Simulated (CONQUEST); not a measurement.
The system is BaO.

```xyz
4
Lattice="3.8891 0.0000 0.0000 0.0000 3.8891 0.0000 0.0000 0.0000 5.5000" Properties=species:S:1:pos:R:3 pbc="T T T"
Ba    0.0197    3.8450    5.4949
Ba    1.9643    1.9004    2.7449
O     0.0310    3.8834    2.7763
O     1.9755    1.9389    0.0263
```

The cell isn't the ideal one: atoms moved at random, drawn with an rms of 0.05 Å.

Base run:

| Item | Value |
| --- | --- |
| Program | CONQUEST 1.3 |
| Functional | PBE |
| Potentials or basis | PseudoDojo NC PBE, DZP, multi-site functions of range 12 bohr, grid cutoff 150 Ha |
| k mesh | 7 × 7 × 5 |
| Occupations | fermi-dirac, width 0.05 eV |
| Spin | no spin polarisation |

Its results: band gap on the k mesh 3.49 eV; pressure 5.2 GPa; largest force 0.094 eV/Å.

After a change of settings the same cell gave: band gap on the k mesh 5.33 eV; pressure 5.6 GPa; largest force 0.107 eV/Å. Which change was it?
A. potentials or basis from PseudoDojo NC PBE, DZP, multi-site functions of range 12 bohr, grid cutoff 150 Ha to PseudoDojo NC PBE, DZP, multi-site functions of range 5 bohr, grid cutoff 150 Ha
B. potentials or basis from PseudoDojo NC PBE, DZP, multi-site functions of range 12 bohr, grid cutoff 150 Ha to PseudoDojo NC PBE, DZP, multi-site functions of range 6.5 bohr, grid cutoff 150 Ha
C. potentials or basis from PseudoDojo NC PBE, DZP, multi-site functions of range 12 bohr, grid cutoff 150 Ha to PseudoDojo NC PBE, DZP, multi-site functions of range 3 bohr, grid cutoff 150 Ha
D. potentials or basis from PseudoDojo NC PBE, DZP, multi-site functions of range 12 bohr, grid cutoff 150 Ha to PseudoDojo NC PBE, DZP, multi-site functions of range 8 bohr, grid cutoff 150 Ha

B.

Caveats: multi-site functions contract the basis, which raises the energy a little and makes forces and stress less exact; the box holds several primitive cells, so bands are folded and the points are those of the box's own zone; spin-orbit coupling is left out, which moves the levels of the heavy elements; the basis of atomic orbitals isn't converged, which shifts pressures, moduli and gaps; an odd mesh through Γ misses points on the zone boundary, where band edges often lie (some runs).

Time and hardware: 6 timed runs behind this (PBE single point) took 65 s to 2.1 min of wall time each (median 74 s), on one thread of AMD EPYC 9R45 (Zen 5). Launch command: `OMP_NUM_THREADS=1 Conquest`. The hosts were shared with other jobs.
